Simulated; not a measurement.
CuPt under changes of volume

One of the cells (13.644 Å³/atom); the others are scaled copies at fixed shape and fractional positions:

```
Pt Cu
1.0
     1.36230    0.78652    4.24445
    -1.36230    0.78652    4.24445
     0.00000   -1.57305    4.24445
Pt Cu
1 1
Direct
  0.50000 0.50000 0.50000
  0.00000 0.00000 0.00000
```

The cell comes from a database or a generator and needn't be the stable form of this composition.

| Property | Result |
| --- | --- |
| Program | unnamed code |
| Functional | PBE0 |
| Potentials or basis | built-in PAW |
| Cutoff | 420 eV (not typed: the program's choice for these potentials) |
| k mesh | 8 × 8 × 8 |
| Occupations | fermi-dirac, width 0.05 eV |
| Spin | no spin polarisation |

```csv
volume (Å³/atom),energy over the lowest point (meV/atom),pressure (GPa)
12.825,44.73,16.9
13.098,21.04,11.1
13.371,6.64,6.0
13.644,0.00,1.5
13.916,0.97,-2.5
14.189,?,?
14.462,21.25,-9.1
```

Question: What does the run at 14.189 Å³/atom give?

Answer: Energy over the lowest point 8.29 meV/atom; pressure -6.0 GPa.

Worked out: A Birch-Murnaghan fit of order 3 (a polynomial in V^(-2/3)) to the other rows has its minimum at 13.75 Å³/atom with B0 = V·E''(V) = 205 GPa and B' = 4.7 at fixed shape and positions, which overstates the stiffness. It gives 8.19 meV/atom at 14.189 Å³/atom, against the run's 8.29, and -dE/dV = -6.0 GPa, against -6.0.

Energies are extrapolated to zero smearing.

Caveats: the PAW data sets come from PBE, with cores solved anew for the run's functional, which leaves a small shift of forces and pressure; the thresholds are loose for stress.

Cost: 7 timed runs behind this (PBE0 single point; inputs of 2 atoms) needed 43 s to 2.1 min of wall time each (median 46 s), on one NVIDIA H100 GPU, with 2 threads of AMD EPYC 7R13 (Zen 3). The hosts were shared, and the program was a development build.
